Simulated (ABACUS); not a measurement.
BeCo under changes of volume

One of the cells (8.849 Å³/atom); the others are scaled copies at fixed shape and fractional positions:

```
Co Be
1.0
     2.60600    0.00000    0.00000
     0.00000    2.60600    0.00000
     0.00000    0.00000    2.60600
Co Be
1 1
Direct
  0.50000 0.50000 0.50000
  0.00000 0.00000 0.00000
```

- Program: ABACUS 3.10.1
- Functional: PBE
- Potentials or basis: PseudoDojo NC SR 0.4.1 PBE standard
- Cutoff: 1320 eV
- Density cutoff: 5279 eV
- Basis: plane waves
- k mesh: 10 × 10 × 10
- Occupations: fermi-dirac, width 0.05 eV
- Spin: collinear spin, ferromagnetic start
- Starting moments: [2.0, 0.0] μB

| volume (Å³/atom) | energy over the lowest point (meV/atom) | pressure (GPa) | moment (μB per cell) |
| --- | --- | --- | --- |
| 8.318 | 13.73 | 11.0 | 0.42 |
| 8.495 | 4.31 | 6.1 | 0.44 |
| 8.672 | 0.00 | 1.8 | 0.46 |
| 8.849 | ? | ? | ? |
| 9.026 | 4.70 | -5.7 | 0.50 |
| 9.203 | 12.84 | -8.9 | 0.52 |
| 9.380 | 24.36 | -11.8 | 0.53 |

Problem. What does the run at 8.849 Å³/atom give?

Solution. Energy over the lowest point 0.29 meV/atom; pressure -2.2 GPa; moment 0.48 μB per cell.

Worked out: A Birch-Murnaghan fit of order 3 (a polynomial in V^(-2/3)) to the other rows has its minimum at 8.75 Å³/atom with B0 = V·E''(V) = 196 GPa and B' = 4.2. It gives 0.28 meV/atom at 8.849 Å³/atom, against the run's 0.29, and -dE/dV = -2.2 GPa, against -2.2. A straight line through the other rows of the moment, of slope 0.107 μB per Å³/atom, gives 0.48 μB, against the run's 0.48.

Energies are extrapolated to zero smearing.

Cost: 7 timed runs behind this (PBE equation of state; inputs of 2 atoms) needed 7 to 8.9 s of wall time each (median 7.1 s), on 4 MPI ranks of Intel Xeon Platinum 8488C (Sapphire Rapids). Launch command: `OMP_NUM_THREADS=1 mpirun -np 4 abacus > log`. The hosts were shared, so the times are rough.
